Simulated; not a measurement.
**Ni: the effect of functional**

Ni:

```
CELL_PARAMETERS angstrom
2.46424 0.00000 0.00000
-1.23212 2.13409 0.00000
0.00000 0.00000 4.09978
ATOMIC_POSITIONS crystal
Ni 0.66667 0.33333 0.75000
Ni 0.33333 0.66667 0.25000
```

This isn't the form of Ni at room conditions, which is fcc.

The cell isn't the ideal one: volume scaled by 1.02.

Alike in all runs:

| Item | Value |
| --- | --- |
| Program | unnamed code |
| Task | single point |
| Potentials or basis | all-electron LAPW, scalar-relativistic |
| Cutoff | 318 eV (chosen from the basis error) |
| Basis error allowed | 0.001 eV/atom |
| k mesh | 12 × 12 × 7 |
| Occupations | fermi-dirac, width 0.05 eV |
| Spin | collinear spin, ferromagnetic start |
| Starting moments | [1.0, 1.0] μB |

```csv
functional,pressure (GPa),moment (μB)
LDA,-14.7,1.26
PBEsol,?,?
r2SCAN,-4.3,1.50
```

Problem. What does the run with functional PBEsol give?

Solution. Pressure -7.0 GPa; moment 1.32 μB.

Wall time of the runs with 2 atoms in the input: LDA single point, 17 s; PBEsol single point, 25 s; r2SCAN single point, 47 s. They ran on 2 threads of Arm Neoverse V1. This isn't a like-for-like benchmark. The hosts were shared, so the times are rough. The program was a development build.
